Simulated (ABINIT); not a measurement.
An input for ABINIT 10.8.3 (patched build) (ScS):

The input run.abi:

```
# Datasets
ndtset 4

# Pseudopotentials
pp_dirpath "./"
pseudos "Sc.GGA_PBE-JTH.xml, S.GGA_PBE-JTH.xml"

# Structure
acell 6.9030063207 6.9030063207 6.9030063207
rprim
     0.0000000000     0.7071067812     0.7071067812
     0.7071067812     0.0000000000     0.7071067812
     0.7071067812     0.7071067812     0.0000000000
ntypat 2
znucl 21 16
natom 2
typat 1 2
xred
            1/2            1/2            1/2
            0.0            0.0            0.0

# Plane-wave basis
ecut 15.0
pawecutdg 30.0
pawxcdev 0

# k points
ngkpt 4 4 4
nshiftk 4
shiftk
     0.5000000000     0.5000000000     0.5000000000
     0.5000000000     0.0000000000     0.0000000000
     0.0000000000     0.5000000000     0.0000000000
     0.0000000000     0.0000000000     0.5000000000

# Exchange and correlation
ixc 11
vdw_xc 7

# Bands and occupations
nband 17
occopt 3
tsmear 0.00183747

# SCF cycle
nstep 60

# Output
prteig 0
prtebands 0
prtwf 0
prtden 0
prtpot 0

# Dataset 1: ground state
kptopt1 1
tolvrs1 1.0e-11
prtwf1 1
tolwfr1 1.0e-14
nbdbuf1 4
nline1 6

# Dataset 2: response at q = 0 to atomic displacements
rfphon2 1
rfatpol2 1 2
rfdir2 1 1 1
kptopt2 2
nqpt2 1
qpt2 0.0 0.0 0.0
tolvrs2 1.0e-9

# Dataset 3: atomic displacements at q = 0.5 0.0 0.0
rfphon3 1
rfatpol3 1 2
rfdir3 1 1 1
getwfk3 1
kptopt3 3
nqpt3 1
qpt3 1/2 0.0 0.0
tolvrs3 1.0e-9

# Dataset 4: atomic displacements at q = 0.5 0.5 0.0
rfphon4 1
rfatpol4 1 2
rfdir4 1 1 1
getwfk4 1
kptopt4 3
nqpt4 1
qpt4 1/2 1/2 0.0
tolvrs4 1.0e-9
```

Potentials or basis: JTH PAW PBE v2.0.

Run with:

```bash
$ abinit run.abi > log 2>&1
```

**Question.** Does this run start?

**Answer.** The run stopped without a result. It printed:

run.abo:

```text
.Version 10.8.3 of ABINIT
 DATASET    1 : space group Fm -3 m (#225); Bravais cF (face-center cubic)
================================================================================
 Values of the parameters that define the memory need for DATASET  1.
     intxc =       0    ionmov =       0      iscf =      17    lmnmax =      18
     lnmax =       6     mgfft =      27  mpssoang =       3    mqgrid =    3001
     natom =       2  nloc_mem =       2    nspden =       1   nspinor =       1
    nsppol =       1      nsym =      48    n1xccc =       1    ntypat =       2
    occopt =       3   xclevel =       2
       mpw =         652          nfft =       19683          nkpt =          10
[... 365 lines left out ...]
cutoff_energies: {ecut:  15.0, pawecutdg:  30.0, }
electrons: {nelect:   1.70000000E+01, charge:   0.00000000E+00, occopt:   3.00000000E+00, tsmear:   1.83747000E-03, }
meta: {optdriver: 1, rfphon: 1, }
...

--- !ERROR
message: |
    At least one of the input variables irdwfk and getwfk
    must refer to a valid _WFK file, in the response function
    case, while for idtset = 2,
    they are irdwfk= 0, and getwfk= 0.
    Action: correct irdwfk or getwfk in your input file.
...
```

Cost: the ABINIT run behind this lasted 7.8 s of wall time on one thread of Arm Neoverse V2. The host was shared with other jobs.
